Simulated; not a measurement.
HgF2:

```
Hg F
1.0
     0.00000    2.77000    2.77000
     2.77000    0.00000    2.77000
     2.77000    2.77000    0.00000
Hg F
1 2
Cartesian
  0.0000 0.0000 0.0000
  4.1550 4.1550 4.1550
  1.3850 1.3850 1.3850
```

Base run:

```yaml
Program: an electronic-structure code
Functional: LDA
Potentials_or_basis: built-in PAW
Cutoff: "420 eV (not typed: the program's choice for these potentials)"
k_mesh: 8 × 8 × 8
Occupations: fermi-dirac, width 0.05 eV
Spin: no spin polarisation
```

Its results: band gap on the k mesh 0.70 eV, direct; pressure -5.0 GPa.

The run is repeated on the same cell with these changes: functional from LDA to r2SCAN; cutoff from 420 eV (not typed: the program's choice for these potentials) to 500 eV (not typed: the program's choice for these potentials). What comes out?

Band gap on the k mesh 1.50 eV, direct; pressure 0.4 GPa.

r2SCAN gives the wider gap, since meta-GGAs in the generalised Kohn-Sham scheme recover part of the derivative discontinuity.

Caveats: spin-orbit coupling is left out, which moves the levels of the heavy elements; the PAW data sets come from PBE, with cores solved anew for the run's functional, which leaves a small shift of forces and pressure.

Wall times with 3 atoms in the input: LDA band structure, 4.8 s on one thread of Intel Xeon at 2.3 GHz; r2SCAN band structure, 8.3 s on 2 threads of Arm Neoverse N1. This isn't a like-for-like benchmark. The hosts were shared with other jobs. The program was a development build.
